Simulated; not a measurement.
**NiI2 under changes of volume**

One of the cells (28.618 Å³/atom); the others are scaled copies at fixed shape and fractional positions:

```
CELL_PARAMETERS angstrom
1.94600 1.12352 6.54467
-1.94600 1.12352 6.54467
0.00000 -2.24705 6.54467
ATOMIC_POSITIONS crystal
I 0.75000 0.75000 0.75000
I 0.25000 0.25000 0.25000
Ni 0.00000 0.00000 0.00000
```

- Program: an electronic-structure code
- Functional: r2SCAN
- Potentials or basis: built-in PAW
- Cutoff: 500 eV (not typed: the program's choice for these potentials)
- k mesh: 8 × 8 × 8
- Occupations: fermi-dirac, width 0.05 eV
- Spin: collinear spin, ferromagnetic start
- Starting moments: [0.0, 0.0, 1.0] μB

```csv
volume (Å³/atom),energy over the lowest point (meV/atom),pressure (GPa),gap on the mesh (eV),largest force (eV/Å)
26.901,17.37,3.3,0.57,0.509
27.473,?,?,?,?
28.046,2.12,1.1,0.70,0.688
28.618,0.00,0.1,0.75,0.767
29.191,1.04,-0.7,0.80,0.840
29.763,4.89,-1.4,0.85,0.906
30.335,11.28,-2.1,0.89,0.967
```

What does the run at 27.473 Å³/atom give?

Energy over the lowest point 7.78 meV/atom; pressure 2.1 GPa; gap on the mesh 0.64 eV; largest force 0.603 eV/Å.

Worked out: A Birch-Murnaghan fit of order 3 (a polynomial in V^(-2/3)) to the other rows has its minimum at 28.71 Å³/atom with B0 = V·E''(V) = 44 GPa and B' = 4.6 at fixed shape and positions, which overstates the stiffness. It gives 7.78 meV/atom at 27.473 Å³/atom, against the run's 7.78, and -dE/dV = 2.1 GPa, against 2.1. A parabola through the other rows of the gap, of slope 3.02 eV per unit of ln V there, gives 0.64 eV, against the run's 0.64.

Energies are extrapolated to zero smearing.

Caveats: the magnetic or orbital state may not be the lowest; spin-orbit coupling is left out, which moves the levels of the heavy elements; the PAW data sets come from PBE, with cores solved anew for the run's functional, which leaves a small shift of forces and pressure.

A mesh can miss the band edges.

Timing: 7 timed runs behind this (r2SCAN single point; inputs of 3 atoms) needed 62 to 82 s of wall time each (median 70 s), on one thread of Intel Xeon at 2.3 GHz. Launch command: `dft run input.yaml --threads 1 --pin off --max-ram 3584MiB --backend cpu --events-out ev --progress --plain --runs-dir out`. The hosts were shared with other jobs. The program was a development build.
